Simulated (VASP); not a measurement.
The system is La3Te4.

```
La Te
1.0
    -4.80950    4.80950    4.80950
     4.80950   -4.80950    4.80950
     4.80950    4.80950   -4.80950
La Te
6 8
Cartesian
  3.6071 0.0000 2.4047
  2.4047 3.6071 0.0000
  1.2024 0.0000 7.2142
  7.2142 1.2024 0.0000
  0.0000 2.4047 3.6071
  0.0000 7.2142 1.2024
  0.7984 0.7984 0.7984
  -1.6064 1.6064 6.4159
  -0.7984 4.0111 0.7984
  6.4159 -1.6064 1.6064
  0.7984 -0.7984 4.0111
  3.2031 3.2031 3.2031
  4.0111 0.7984 -0.7984
  1.6064 6.4159 -1.6064
```

| Property | Result |
| --- | --- |
| Program | VASP 6.6.1 |
| Task | relaxation of cell and atoms |
| Functional | PBE |
| Dispersion | D3(BJ) |
| Potentials or basis | VASP PAW PBE potentials, release 64 (La, Te) |
| Cutoff | 600 eV |
| k mesh | 6 × 6 × 6 |
| Occupations | methfessel-paxton, width 0.1 eV |
| Spin | no spin polarisation |

At the start: pressure -1.5 GPa; volume 31.79 Å³/atom.

Problem. Where does the relaxation end?

Solution. Over 8 steps the energy falls by 17.7 meV/atom and the volume is 31.03 Å³/atom (-2.4 %); space group I-43d (No. 220, to 0.05 Å).

The path:
```tsv
step	energy change (eV)	largest force (eV/Å)	pressure (GPa)	volume (Å³)
1	0.0000	0.4580	-1.50	445.00
2	-0.1093	0.3668	0.98	426.13
3	-0.1130	0.3825	0.59	428.86
4	-0.1805	0.2642	0.45	429.97
5	-0.2458	0.0020	0.27	432.52
6	-0.2459	0.0085	0.27	432.63
7	-0.2443	0.0201	-0.36	437.20
8	-0.2475	0.0033	0.01	434.49
```

Final structure:
```
La Te
1.0
    -4.77133    4.77133    4.77133
     4.77133   -4.77133    4.77133
     4.77133    4.77133   -4.77133
La Te
6 8
Direct
  0.25000 0.62500 0.37500
  0.37500 0.25000 0.62500
  0.75000 0.87500 0.12500
  0.12500 0.75000 0.87500
  0.62500 0.37500 0.25000
  0.87500 0.12500 0.75000
  0.15376 0.15376 0.15376
  0.84624 0.50000 0.00000
  0.50000 0.00000 0.34624
  0.00000 0.84624 0.50000
  0.34624 0.50000 0.00000
  0.65376 0.65376 0.65376
  0.00000 0.34624 0.50000
  0.50000 0.00000 0.84624
```

Caveat: pairwise dispersion overbinds metals, which lowers pressure and volume.

The PBE+D3(BJ) cell relaxation behind this (14 atoms in its input) took 32 min of wall time on 4 MPI ranks of Intel Xeon Platinum 8375C (Ice Lake). Command: `mpirun -np 4 vasp_std > vasp.out`. The host was shared, so the time is rough.
